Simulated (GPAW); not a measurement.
Set up this calculation in GPAW 26.7.0, as an ASE script.

```
Task                : equation of state
Functional          : PBEsol
Potentials or basis : PAW data sets generated in the run's folder for this functional
Cutoff              : 600 eV
Basis               : pw
k mesh              : 8 × 8 × 8
Occupations         : fermi-dirac, width 0.05 eV
Spin                : no spin polarisation
Maxiter             : 150
Eos scales          : [0.94, 0.96, 0.98, 1.0, 1.02, 1.04, 1.06]
```

Crystal: Cu3Sn.

```
Sn Cu
1.0
     0.00000    3.08303    3.08303
     3.08303    0.00000    3.08303
     3.08303    3.08303    0.00000
Sn Cu
1 3
Direct
  0.00000 0.00000 0.00000
  0.25000 0.25000 0.25000
  0.75000 0.75000 0.75000
  0.50000 0.50000 0.50000
```

The cell comes from a database or a generator and needn't be the stable form of this composition.

The input as run:

run.py

```python
from ase import Atoms
from ase.eos import EquationOfState
from ase.io import Trajectory
from ase.units import GPa
from gpaw import GPAW, PW, setup_paths

setup_paths.insert(0, '.')

atoms = Atoms(['Sn', 'Cu', 'Cu', 'Cu'],
              cell=[[0.0, 3.083025, 3.083025],
                    [3.083025, 0.0, 3.083025],
                    [3.083025, 3.083025, 0.0]],
              scaled_positions=[[0.0, 0.0, 0.0],
                                [0.25, 0.25, 0.25],
                                [0.75, 0.75, 0.75],
                                [0.5, 0.5, 0.5]],
              pbc=True)

traj = Trajectory('eos.traj', 'w')
volumes, energies = [], []
for x in [0.94, 0.96, 0.98, 1.0, 1.02, 1.04, 1.06]:
    a = atoms.copy()
    a.set_cell(atoms.cell * x**(1 / 3), scale_atoms=True)
    calc = GPAW(mode=PW(600),
                xc='PBEsol',
                kpts={'size': (8, 8, 8), 'gamma': True},
                occupations={'name': 'fermi-dirac', 'width': 0.05},
                nbands=42,
                convergence={'density': 1e-05, 'energy': 1e-05},
                maxiter=150,
                txt=f'eos-{x:.2f}.txt')
    a.calc = calc
    energies.append(a.get_potential_energy(force_consistent=True))
    volumes.append(a.get_volume())
    p = -a.get_stress()[:3].mean() / GPa
    calc.write(f'eos-{x:.2f}.gpw')
    traj.write(a)
    print(f'{x:.2f} {volumes[-1]:10.4f} A^3 {energies[-1]:14.6f} eV {p:9.3f} GPa', flush=True)

v0, e0, B = EquationOfState(volumes, energies, eos='birchmurnaghan').fit()
print(f'V0 = {v0:.4f} A^3, E0 = {e0:.6f} eV, B0 = {B / GPa:.2f} GPa')
```

Potentials or basis: PAW data sets generated in the run's folder for this functional, pw.

The run is started by

```sh
$ gpaw-setup -f PBEsol Cu Sn
$ OMP_NUM_THREADS=1 python run.py
```

It gave:

* Equilibrium volume: 13.97 Å³/atom
* Bulk modulus: 127 GPa
* Pressure derivative of the bulk modulus: 5.2

Caveat: with these Cu and Au data sets, volumes or pressures lay over 1.5 % or 2 GPa off other programs in two to four cells of ten.

Run time: 7 min on 1 thread of Arm Neoverse V1 (shared host), peak memory 0.36 GiB.
